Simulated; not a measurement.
Runs of the program on Mo2C. It takes space group P-3m1 (No. 164, trigonal). The conventional cell has a = 3.056 Å, b = 3.056 Å, c = 4.639 Å, α = 90.00°, β = 90.00°, γ = 120.00°. Mo (site symmetry 3m) is surrounded by 3 C at 2.11 Å. Around C (site symmetry -3m) lie 6 Mo at 2.11 Å. The cell comes from a database or a generator and needn't be the stable form of this composition.

```tsv
task	level	U	k mesh	cutoff (eV)	points for each segment of the path	hubbard projectors	double counting	gap on the mesh (eV)	pressure (GPa)	largest force (eV/Å)
density of states	PBEsol	-	8 × 8 × 6	420	-	-	-	none	-5.9	0.22
band structure	HSE06	-	8 × 8 × 4	420	4	-	-	none	-	0.49
band structure	PBEsol	-	10 × 10 × 6	420	14	-	-	none	-5.8	0.12
band structure	PBEsol+U	Mo d U = 2 eV	10 × 10 × 6	420	14	ortho-atomic (the default)	fll (the default)	none	-5.9	0.11
band structure	PBEsol+U	Mo d U = 8 eV	10 × 10 × 6	420	14	ortho-atomic (the default)	fll (the default)	none	(b)	0.29
band structure	PBEsol+U	Mo d U = 5 eV	10 × 10 × 6	420	14	ortho-atomic (the default)	fll (the default)	none	(a)	0.11
band structure	PBEsol+U	Mo d U = 1 eV	10 × 10 × 6	420	14	ortho-atomic (the default)	fll (the default)	none	-5.9	0.12
```

Alike in all rows: potentials or basis built-in PAW; no spin polarisation; cell as given; smearing fermi-dirac 0.05 eV.

**Question.** Estimate the missing entries.

**Answer.** (a) -5.7; (b) -1.4.

Caveats: the PAW data sets come from PBE, with cores solved anew for the run's functional, which leaves a small shift of forces and pressure; U without spin polarisation on a metal has little footing (some runs); the U is typed as a test and isn't derived for this compound (some runs).

A k mesh can miss the band edges, and the runs leave out spin-orbit coupling on Mo.

A gap of «none» marks a metal or a gap under the smearing width.

Not every run made on this cell is shown here.

Time and hardware: 7 timed runs behind this (inputs of 3 atoms) needed 3.6 to 69 s of wall time each (median 7.8 s), on 2 threads of various AMD EPYC processors, plus one NVIDIA H100 GPU for one of the runs. For example: PBEsol band structure, 5.8 s on 2 threads; PBEsol+U band structure (4 runs), 7.2 to 9.7 s each on 2 threads; HSE06 band structure, 69 s on one NVIDIA H100 GPU, with 2 threads. This isn't a like-for-like benchmark. The hosts were shared with other jobs. The program was a development build.
